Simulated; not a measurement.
# TiRh: response to strain

Aim: deform TiRh (x and y strained by -3 %, z held) and compute stress, forces and field gradients with LAPW, PAW and all-electron datasets made for the crystal.

Computed with an electronic-structure code (DFT PBEsol, scalar-relativistic, unless a step's input says otherwise).

### Step 1. The structure to begin with

Symmetry: Pm-3m, No. 221, cubic system. Conventional cell: a = 3.115 Å, b = 3.115 Å, c = 3.115 Å, α = 90.00°, β = 90.00°, γ = 90.00°. Around Ti (site symmetry m-3m) lie 8 Rh at 2.70 Å. Rh (site symmetry m-3m) has 8 Ti at 2.70 Å as nearest neighbours.

Coordinates:

```cif
data_structure
_symmetry_space_group_name_H-M 'P 1'
_symmetry_Int_Tables_number 1
_cell_length_a 3.1152
_cell_length_b 3.1152
_cell_length_c 3.1152
_cell_angle_alpha 90.000
_cell_angle_beta 90.000
_cell_angle_gamma 90.000
_cell_volume 30.23
loop_
_atom_site_label
_atom_site_type_symbol
_atom_site_fract_x
_atom_site_fract_y
_atom_site_fract_z
_atom_site_occupancy
Ti1 Ti 0.50000 0.50000 0.50000 1
Rh1 Rh 0.00000 0.00000 0.00000 1
```

Atoms are numbered in the order of the input: Ti1, Rh2.

### Step 2. The deformed structure

Space group Pm-3m before, P4/mmm after.

### Step 3. All-electron LAPW

The input, input.yaml:

```yaml
crystal:
  lattice:
    - [3.02174594, 0.0, 0.0]
    - [0.0, 3.02174594, 0.0]
    - [0.0, 0.0, 3.115202]
  atoms:
    - { symbol: Ti, position: [0.5, 0.5, 0.5] }
    - { symbol: Rh, position: [0.0, 0.0, 0.0] }
kpoints:
  mp_grid: { grid: [11, 11, 11] }
scf:
  occupations: { method: fermi_dirac, width: 0.03 }
hamiltonian:
  xc: pbesol
  pseudopotentials: { kind: all_electron, lapw: { basis_error: 0.00025 } }
output:
  forces: true
  stress: true
  eigenvalues: true
```

Started as:

```
> dft run input.yaml --threads 1 --pin off --max-ram 2048MiB --backend cpu --events-out ev --progress --plain --runs-dir out
```

The program printed (excerpt; [...] marks lines left out):

```text
LAPW: plane waves up to 9.110 Å⁻¹, error target 2.5e-4 eV per atom; small_component_spin mean_spin; Ti in spheres of 1.297 Å, 18 of its electrons in bands, Dirac shells []; Rh in spheres of 1.347 Å, 27 of its electrons in bands, Dirac shells []
[...]
Pseudopotentials: kind: all_electron
Pseudopotential: Ti, LAPW, valence charge 18, Koelling and Harmon's equation, gaussian nucleus
Pseudopotential: Rh, LAPW, valence charge 27, Koelling and Harmon's equation, gaussian nucleus
Functional definition: PBEsol
[...]
Crystal: 2 atoms, lattice volume = 28.445 Å³
Basis set: ecut = 316.1853516011761 eV, 373 PW (Γ), exchange–correlation at level 2
Bands: 27, of which v1, the nominal top of the filled ones, is band 23 counted from 1 (22 counted from 0)
Symmetry: 16 space group operations
Space group: P4/mmm (ITA 123), of the structure as read, at distance tolerance 3.1e-5 Å
k-points: 126 of 1331
[...]
SCF iter   1: F=—  HF=-153333.310844 eV  |F-HF|=—  |Δ(HF+E_count)|=         —  Δρ=6.18e-2  dr2=1.29e0  ethr=2.86e-3  ⟨swp⟩=2.0  Hψ=22012  notcnv=0
[...]
the basis was enlarged: its passes take 958.4 KiB over the memory plan, 1 of 1 planned eigensolver slots
[...]
SCF iter  11: F=-153332.195191 eV  HF=-153332.195191 eV  |F-HF|=1.68e-8  |Δ(HF+E_count)|=   4.02e-9  Δρ=7.26e-6  dr2=1.71e-8  ethr=1.57e-10  ⟨swp⟩=2.0  Hψ=10329  notcnv=0
[...]
SCF converged after 11 iterations
Free energy (F): -153332.195191 eV
[...]
E sigma→0 (E₀):  -153332.190986 eV
Entropy (-TS):   -0.008411 eV (-4.206 meV/atom)
Fermi energy:    20.917085 eV
[...]
--- Forces (eV/Å), atoms counted from 1 ---
  atom   1  Ti    -0.00000000    -0.00000000     0.00000000
  atom   2  Rh    -0.00000000    -0.00000000     0.00000000
[...]
--- Stress (GPa, compression-positive) ---
        2.239766       0.000000       0.000000
        0.000000       2.239766       0.000000
        0.000000       0.000000       6.465380
  P = ⅓ Tr σ = 3.6483 GPa (36.483 kbar)
--- Band table (eV; the first three rows and the last of 126) ---
[...]
```

Run time: 37 s. Hardware: 1 thread, shared host.

Read from it: pressure 3.65 GPa; no gap.

### Step 4. PAW on the default files

Edit input.yaml of step 3 so:

```diff
@@ -14,3 +14,3 @@
   xc: pbesol
-  pseudopotentials: { kind: all_electron, lapw: { basis_error: 0.00025 } }
+  pseudopotentials: { kind: paw }
 output:
@@ -19 +19,2 @@
   eigenvalues: true
+  efg: { contact_densities: true }
```

Started as:

```
> dft run input.yaml --threads 1 --pin off --max-ram 2048MiB --backend cpu --events-out ev --progress --plain --runs-dir out
```

The program printed (excerpt; [...] marks lines left out):

```text
Rh: output.efg is read without spin–orbit coupling, which moves field gradients at and beside such atoms by some per cent and up to a factor of two; PAW files take it under magnetization.noncollinear and magnetization.spin_orbit
[...]
Pseudopotentials: kind: paw
Pseudopotential: Ti, paw, valence charge 12, recommended cutoff 420 eV (normal)
Pseudopotential: Rh, paw, valence charge 17, recommended cutoff 420 eV (normal)
[... 1 set-up line as earlier in the session ...]
[...]
Crystal: 2 atoms, lattice volume = 28.445 Å³
Basis set: ecut = 420 eV, 555 PW (Γ), exchange–correlation on 48×48×48 points (8 copies of the dense FFT grid, shifted against one another)
Bands: 19, of which v1, the nominal top of the filled ones, is band 15 counted from 1 (14 counted from 0)
[... 2 set-up lines as earlier in the session ...]
k-points: 126 of 1331
[...]
  atom   1  Ti     0.00000000     0.00000000     0.00000000
  atom   2  Rh    -0.00000000     0.00000000     0.00000000
[...]
--- Stress (GPa, compression-positive) ---
        2.268436       0.000000       0.000000
        0.000000       2.268436       0.000000
        0.000000       0.000000       6.478804
  P = ⅓ Tr σ = 3.6719 GPa (36.719 kbar)
--- PAW observables at the nuclei: V_zz in 10²¹ V/m², potentials from the cell's mean, atoms counted from 1 ---
  atom   1  Ti V_zz =    -0.188851   η = 0.0000   by run symmetry: allowed
            electrostatic potential = -2537.664681 V   contact ρ = 56645.256672 e/Å³
  atom   2  Rh V_zz =    +0.177486   η = 0.0000   by run symmetry: allowed
            electrostatic potential = -7025.757886 V   contact ρ = 788696.690004 e/Å³
--- Band table (eV; the first three rows and the last of 126) ---
  k-point 0: bands = ["-59.3910", "-37.6421", "-27.2821", "-27.2821", "-27.2798", "-13.9016", "-13.8713", "-13.8713", "11.7812", "13.9655", "13.9878", "17.0025", "17.0025", "17.2084", "20.2615", "20.5568", "22.2222", "22.2621", "22.2621"]
[...]
```

Wall time 4.5 s (1 thread, shared host).

Read from it: pressure 3.67 GPa; no gap; Vzz Ti1 -0.19 (η = 0.00), Rh2 0.18 (η = 0.00) (10²¹ V/m²).

### Step 5. Datasets made for this crystal

Edit input.yaml of step 4 so:

```diff
@@ -14,3 +14,3 @@
   xc: pbesol
-  pseudopotentials: { kind: paw }
+  pseudopotentials: { kind: all_electron, datasets: crystal }
 output:
```

Started as:

```
> dft run input.yaml --threads 1 --pin off --max-ram 2048MiB --backend cpu --events-out ev --progress --plain --runs-dir out
```

The program printed (excerpt; [...] marks lines left out):

```text
[...]
band count auto-derived: 13 (N_el = 13.0; filled up to band 7; 11 by the electrons, moments and atoms)
Rh: output.efg is read without spin–orbit coupling, which moves field gradients at and beside such atoms by some per cent and up to a factor of two; PAW files take it under magnetization.noncollinear and magnetization.spin_orbit
[...]
[... 1 set-up line as earlier in the session ...]
Pseudopotential: Ti, paw, valence charge 12, recommended cutoff 320 eV (normal), Koelling and Harmon's equation, gaussian nucleus
Pseudopotential: Rh, paw, valence charge 17, recommended cutoff 320 eV (normal), Koelling and Harmon's equation, gaussian nucleus
[... 1 set-up line as earlier in the session ...]
[...]
Crystal: 2 atoms, lattice volume = 28.445 Å³
Basis set: ecut = 320 eV, 373 PW (Γ), exchange–correlation on 36×36×40 points (8 copies of the dense FFT grid, shifted against one another)
[...]
  atom   1  Ti     0.00000000     0.00000000     0.00000000
  atom   2  Rh    -0.00000000    -0.00000000     0.00000000
[...]
--- Stress (GPa, compression-positive) ---
        2.240111       0.000000       0.000000
        0.000000       2.240111       0.000000
        0.000000       0.000000       6.466294
  P = ⅓ Tr σ = 3.6488 GPa (36.488 kbar)
  It holds what live shells' own plane waves past their cutoff add
--- PAW observables at the nuclei: V_zz in 10²¹ V/m², potentials from the cell's mean, atoms counted from 1 ---
  atom   1  Ti V_zz =    -0.178850   η = 0.0000   by run symmetry: allowed
            electrostatic potential = -2536.175434 V   contact ρ = 56692.203875 e/Å³
  atom   2  Rh V_zz =    +0.178082   η = 0.0000   by run symmetry: allowed
            electrostatic potential = -7023.893186 V   contact ρ = 788718.715684 e/Å³
--- Band table (eV; the first three rows and the last of 126) ---
  k-point 0: bands = ["13.0928", "15.2753", "15.2975", "18.3139", "18.3139", "18.5200", "21.5744", "21.8695", "23.5342", "23.5740", "23.5740"]
[...]
```

Run time: 12 s. Hardware: 1 thread, shared host.

In short: pressure 3.65 GPa; no gap; Vzz Ti1 -0.18 (η = 0.00), Rh2 0.18 (η = 0.00) (10²¹ V/m²).

### Step 6. Stress and forces compared

Stress (GPa, compression positive):

| method | xx | yy | zz | yz | xz | xy |
| --- | --- | --- | --- | --- | --- | --- |
| LAPW | 2.24 | 2.24 | 6.47 | 0.00 | 0.00 | 0.00 |
| PAW | 2.27 | 2.27 | 6.48 | 0.00 | 0.00 | 0.00 |
| crystal datasets | 2.24 | 2.24 | 6.47 | 0.00 | 0.00 | 0.00 |

| method | pressure (GPa) | Vzz Ti1 (10²¹ V/m²) | Vzz Rh2 (10²¹ V/m²) | SCF cycles, all passes | time |
| --- | --- | --- | --- | --- | --- |
| LAPW | 3.65 | – | – | 11 | 37 s |
| PAW | 3.67 | -0.19 | 0.18 | 6 | 4.5 s |
| crystal datasets | 3.65 | -0.18 | 0.18 | 10 | 12 s |

### Step 7. Outcome

```
                                 quantity                                           value
                                 pressure  LAPW 3.65, PAW 3.67, crystal datasets 3.65 GPa
largest shear or deviatoric stress (LAPW)                                        2.82 GPa
```

What this shows: The largest part of the stress beyond the pressure is 2.82 GPa in size, in the zz component; the atoms are carried along and not relaxed. No run of the undeformed cell stands beside it, so the pressure holds what the given cell had before the change. PAW: stress within 0.03 GPa of LAPW. Crystal datasets: stress within 0.01 GPa of LAPW.
